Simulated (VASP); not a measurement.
Input of a VASP 6.6.1 run:

INCAR

```
SYSTEM = Ga2AsP
ALGO = Normal
EDIFF = 1E-7
ENCUT = 520
GGA = PE
ISIF = 2
ISMEAR = -1
LASPH = .TRUE.
LCHARG = .FALSE.
LREAL = .FALSE.
LWAVE = .FALSE.
NBANDS = 26
NELM = 80
PREC = Accurate
SIGMA = 0.05
```

Contents of KPOINTS:

```
k-points
0
G
  8 8 8
  0 0 0
```

File POSCAR:

```
Ga2AsP
1.0
    1.9651094380      1.1345564630      6.4172648725
   -1.9651094380      1.1345564630      6.4172648725
    0.0000000000     -2.2691129260      6.4172648725
As Ga P
1 2 1
Direct
    0.8750665300      0.8750665300      0.8750665300
    0.4975089600      0.4975089600      0.4975089600
    0.0024443000      0.0024443000      0.0024443000
    0.3749802200      0.3749802200      0.3749802200
```

Potentials or basis: VASP PAW PBE potentials, release 64 (As, Ga_d, P).

Launch:

```sh
$ cat potpaw_PBE.64/As/POTCAR potpaw_PBE.64/Ga_d/POTCAR potpaw_PBE.64/P/POTCAR > POTCAR
$ mpirun -np 1 vasp_std > vasp.out
```

(1) What does it give for the band gap on the k mesh?

(2) What does it give for the largest force?

(3) What does it give for the pressure?

## Answers

(1) 0.99 eV, direct.

(2) 0.054 eV/Å.

(3) 2.7 GPa.

The PBE single point behind this (4 atoms in its input) took 6 min (wall time) on one MPI rank of Intel Xeon Platinum 8488C (Sapphire Rapids). The host was shared with other jobs.
